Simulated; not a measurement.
Sn$_{4}$Pd: computed properties

Level of theory: DFT PBE, scalar-relativistic, plane waves, PAW.

Plane waves to 420 eV, a k mesh through Γ of 6×6×6 on the computed 10-atom cell and Gaussian smearing (0.10 eV); no spin polarisation.

The structure is relaxed at this level of theory with its symmetry kept. Whether it is the stable form of this composition wasn't checked.

```
Sn Pd
1.0
     3.27790   -5.82983    0.00000
     3.27790    5.82983    0.00000
     0.00000    0.00000    6.52036
Sn Pd
8 2
Cartesian
  5.4457 -1.4603 5.4086
  1.1101 1.4603 5.4086
  5.4457 1.4603 1.1118
  1.1101 -1.4603 1.1118
  4.3880 1.4603 4.3720
  2.1678 -1.4603 4.3720
  4.3880 -1.4603 2.1484
  2.1678 1.4603 2.1484
  3.2779 0.0000 0.0000
  0.0000 0.0000 3.2602
```

```json
{
 "Space group": "Ccce (No. 68)",
 "Volume per atom": "168.2 bohr³",
 "Formation energy from the elements' standard states (uncorrected)": "-0.233 eV/atom",
 "Kohn–Sham band gap": "none (metal)",
 "Density of states at the Fermi level": "3.27 states/eV per cell",
 "Löwdin character within 0.5 eV of the Fermi level": "Sn 5p 72 %, Sn 5s 16 %, Pd 4d 9 %",
 "Bader charges (e)": "Sn (8 in the cell) 0.20, Pd (2 in the cell) -0.81"
}
```

Cost: 1 run of about 7.4 core-minutes, on Arm Neoverse V1 (shared hosts).